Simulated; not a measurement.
**Mg$_{3}$ZnO$_{4}$: frozen normal mode**

Computed with DFT PBE, scalar-relativistic, plane waves, PAW. Settings: plane waves to 420 eV, k-mesh 12×12×12 (Γ-centred), Gaussian smearing 0.05 eV. No spin polarisation. Energies are free energies at this smearing, counted from the undisturbed cell; pressure is positive in compression.

The starting cell (relaxed at this level; it needn't be the usual structure):

```
Mg Zn O
1.0
     1.51219    0.87307    9.85481
    -1.51219    0.87307    9.85481
     0.00000   -1.74613    9.85481
Mg Zn O
3 1 4
Direct
  0.75036 0.75036 0.75036
  0.50000 0.50000 0.50000
  0.24964 0.24964 0.24964
  0.00000 0.00000 0.00000
  0.87479 0.87479 0.87479
  0.62345 0.62345 0.62345
  0.37655 0.37655 0.37655
  0.12521 0.12521 0.12521
```

A zone-centre mode of this cell is frozen in: each atom moves by x times its row below, so x is the largest displacement.
```
atom ux uy uz
 Mg1  -0.414  -0.414  0.000
 Mg2   0.300   0.300  0.000
 Mg3  -0.414  -0.414  0.000
 Zn4  -0.057  -0.057  0.000
  O5  -0.190  -0.190  0.000
  O6   0.707   0.707  0.000
  O7   0.707   0.707  0.000
  O8  -0.190  -0.190  0.000
```

```tsv
x (Å)	ΔE (meV/cell)	force along the mode (eV/Å)	pressure (GPa)	gap on the mesh (eV)
-0.3000	1033.0	7.69	8.5	3.10
-0.1500	234.4	3.24	2.1	3.13
0.0000	0.0	0.00	0.0	3.13
0.2250	550.4	-5.25	4.7	3.13
```

Cost: 4 runs of about 7.2 core-minutes in all, on Intel Xeon 6975P-C (Granite Rapids) (shared hosts).